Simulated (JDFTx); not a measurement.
## MnO under changes of volume

One of the cells (10.999 Å³/atom); the others are scaled copies at fixed shape and fractional positions:

```
CELL_PARAMETERS angstrom
0.00000 2.22391 2.22391
2.22391 0.00000 2.22391
2.22391 2.22391 0.00000
ATOMIC_POSITIONS crystal
Mn 0.00000 0.00000 0.00000
O 0.50000 0.50000 0.50000
```

The cell is a database's computed one.

- Program: JDFTx 1.7.0 (patched build)
- Functional: PBEsol
- Potentials or basis: PseudoDojo-SR-PBEsol-0.4.1-standard with smoothed tails
- Cutoff: 1306 eV
- Density cutoff: 10449 eV
- k mesh: 10 × 10 × 10
- Occupations: fermi-dirac, width 0.05 eV
- Spin: collinear spin, ferromagnetic start
- Starting moments: [4.0, 0.0] μB

```tsv
volume (Å³/atom)	energy over the lowest point (meV/atom)	pressure (GPa)	moment (μB per cell)
10.339	0.00	-0.9	4.61
10.559	2.65	-2.8	4.69
10.779	6.95	-4.4	4.77
10.999	14.11	-6.8	4.80
11.219	25.07	-9.1	4.82
11.439	38.68	-10.8	4.86
11.659	?	?	?
```

Q: What does the run at 11.659 Å³/atom give?

A: Energy over the lowest point 54.17 meV/atom; pressure -12.2 GPa; moment 4.91 μB per cell.

Worked out: A Birch-Murnaghan fit of order 3 (a polynomial in V^(-2/3)) to the other rows has no minimum within the range. It gives 56.51 meV/atom at 11.659 Å³/atom, against the run's 54.17, and -dE/dV = -14.3 GPa, against -12.2. A parabola through the other rows of the moment, of slope -0.0331 μB per Å³/atom there, extrapolates to 4.85 μB, against the run's 4.91.

Energies are extrapolated to zero smearing.

Caveats: a cell with one magnetic atom can't hold antiferromagnetic order, which such compounds often take.

Time and hardware: 7 timed runs behind this (PBEsol equation of state; inputs of 2 atoms) needed 2.8 to 3.1 min of wall time each (median 2.8 min), on one thread of Intel Xeon Platinum 8488C (Sapphire Rapids). Launch command: `jdftx -c 1 -i MnO.in -o MnO.out`. The hosts were shared, so the times are rough.
